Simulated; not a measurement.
**Cu3Au: how the free axis answers a strain**

Cu3Au, Pm-3m, a = 3.713 Å. The structure is a Materials Project entry; whether it is the stable form wasn't checked. The program: PBEsol, PAW, 420 eV, Γ-centred 14×14×14 mesh on 4 atoms, Gaussian smearing 0.10 eV; no spin polarisation. Series: uniaxial strain along c, with a, b and atoms relaxed; x is the strain in per cent. y is the change of a in per cent of 3.713 Å.

| x (%) | y (%) |
| --- | --- |
| -3.0 | ? |
| -2.0 | 0.88 |
| -1.0 | 0.43 |
| 0.0 | 0.00 |
| 1.0 | -0.39 |
| 2.0 | -0.77 |
| 3.0 | -1.14 |

Task: Fit y = c1 x + c2 x² to the other rows, say what c1 measures, and predict the missing y.

Result: Least squares on the rows shown. y = −0.4142 x + 0.01220 x². So −c1 = 0.414 is Poisson's ratio for this pair of axes. At x = -3.0 the fit asked for gives 1.35 %. The run gave 1.33 %, so the fit is 0.02 % too high, a small miss on the scale of the series.

Spin–orbit coupling is left out, which can shift energies with elements as heavy as these.

Cost: 7 runs of about 14 core-minutes in all, on Intel Xeon Platinum 8488C (Sapphire Rapids) (shared hosts).